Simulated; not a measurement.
**Cu3Sn: opening a crack plane**

Cu3Sn, P6_3/mmc, a = 5.561 Å, c = 4.367 Å. The structure is a Materials Project entry; whether it is the stable form wasn't checked. The program: PBE, PAW, 420 eV, Γ-centred 7×9×4 mesh on 16 atoms, Gaussian smearing 0.15 eV; no spin polarisation. One cut on (100) per cell of 16 atoms is opened rigidly by x, between planes of Cu+Sn and Cu+Sn that stand 1.60 Å apart; y is the energy per area (24.283 Å², 1 eV/Å² = 16.02 J/m²).

```
x (Å) y (J/m²)
 0.00     0.000
 0.50         ?
 1.00     0.951
 2.00     1.506
 3.00     1.642
 6.00     1.676
```

Task: Fit the universal binding curve y = W[1 − (1 + x/l) e^(−x/l)] to the other rows, give the peak stress, and predict the missing value.

Result: Least squares gives W = 1.68 J/m² and l = 0.524 Å. The stress dy/dx peaks at x = l with W/(e l) = 11.8 GPa, for rigid faces. At x = 0.50: x/l = 0.954, y = 0.416 J/m². The run gave 0.388 J/m², so the fit is 0.028 J/m² too high, a small miss on the scale of the series.

Cost: 6 runs of about 21 core-minutes in all, on Arm Neoverse V2 (shared hosts).